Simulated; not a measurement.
**In3Pt2: tuning --kpoint-batch**

Slab: In3Pt2, a slab with vacuum.

```xyz
10
Lattice="4.5723 0.0000 0.0000 -2.2861 3.9597 0.0000 0.0000 0.0000 24.4762" Properties=species:S:1:pos:R:3 pbc="T T T"
In    0.0000    2.6398    7.5000
Pt    2.2861    1.3199    8.5419
In    0.0000    0.0000    9.4499
Pt    0.0000    2.6398   10.3579
In    2.2861    1.3199   11.3998
In    0.0000    2.6398   13.0764
Pt    2.2861    1.3199   14.1183
In    0.0000    0.0000   15.0263
Pt    0.0000    2.6398   15.9343
In    2.2861    1.3199   16.9762
```

```yaml
Program: an electronic-structure code
Task: tuning run
Functional: PBE
Potentials_or_basis: built-in PAW earlier set
Cutoff: 900 eV
Density_cutoff: 3600 eV
k_mesh: 5 × 5 × 1
Occupations: fermi-dirac, width 0.05 eV
Spin: no spin polarisation
```

These are the settings of the first run; the series varies --kpoint-batch, with any setting tied to it.

Hardware: 8 threads of Arm Neoverse N1.

```
--kpoint-batch  energy less the last converged row (meV/atom)  SCF cycles  wall time (s)  peak memory (GiB)
             1                                           0.00           9             14                3.8
             2                                           0.00           9             26                4.4
             4                                           0.00           9             26                4.5
             8                                           0.00           9             26                4.5
```

Fastest here: 1 (14 s); slowest of those that converged: 4 (26 s). These are single runs, one after another on one machine, so differences under about a fifth mean little.

Spin-orbit coupling is left out, which matters for the levels of Pt.
